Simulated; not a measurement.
Working through a comparison of functionals at one structure of HgTe, space group P3_121

With the program through its Python package.

Run as a notebook:

```python
import csv
import warnings

import dft
```

```python
warnings.simplefilter("ignore", dft.DeckWarning)
```

```python
xtal = (
    dft.Lattice.of((4.6554375, 0.0, 0.0), (-2.32771875, 4.03172714, 0.0), (0.0, 0.0, 10.42318864))
    .atom("Hg", (0.31614153, 0.31614153, 0.0))
    .atom("Hg", (0.0, 0.68385847, 2 / 3))
    .atom("Hg", (0.68385847, 0.0, 1 / 3))
    .atom("Te", (0.48557095, 0.48557095, 0.5))
    .atom("Te", (0.0, 0.51442905, 1 / 6))
    .atom("Te", (0.51442905, 0.0, 5 / 6))
)

[site.symbol for site in xtal.resolved().sites]
```

    ['Hg', 'Hg', 'Hg', 'Te', 'Te', 'Te']

```python
calc = (
    xtal.calculation()
    .kpoints(6, 6, 2, center="gamma")
    .occupations("fixed")
    .band_table()
)
```

```python
rows = []
for value in ["blyp", "pbesol", "lda"]:
    r = calc.functional(value).run().report
    rows.append((value, r["free_energy_ev"] / len(r["lattice"]["sites"]), r["n_iterations"], r["gap_by_band_count_ev"], r["n_kpoints"]))
```

```python
with open("xc.csv", "w", newline="") as handle:
    writer = csv.writer(handle)
    writer.writerow(["functional", "F/atom (eV)", "iterations", "gap by band count (eV)", "k-points"])
    writer.writerows([round(v, 5) if isinstance(v, float) else v for v in row] for row in rows)
print(open("xc.csv").read())
```

    functional,F/atom (eV),iterations,gap by band count (eV),k-points
    blyp,-10419.12445,7,0.63811,14
    pbesol,-10284.84767,7,0.60509,14
    lda,-10174.86342,7,0.56756,14

Notes:
- Spin-orbit coupling, left out here, can change this gap by several tenths of an eV, and inverted bands can meet off the mesh.
- The structure comes from a database of computed cells and needn't be a stable or known phase.
- Gaps and levels are Kohn-Sham values on a finite set of k-points, without spin-orbit coupling.
- Total energies of different functionals can't be compared; pressures, moments and gaps at this one structure can.
- Wall time of the script: 36 s on 1 thread of Arm Neoverse V1 (shared host), peak memory 0.5 GiB.
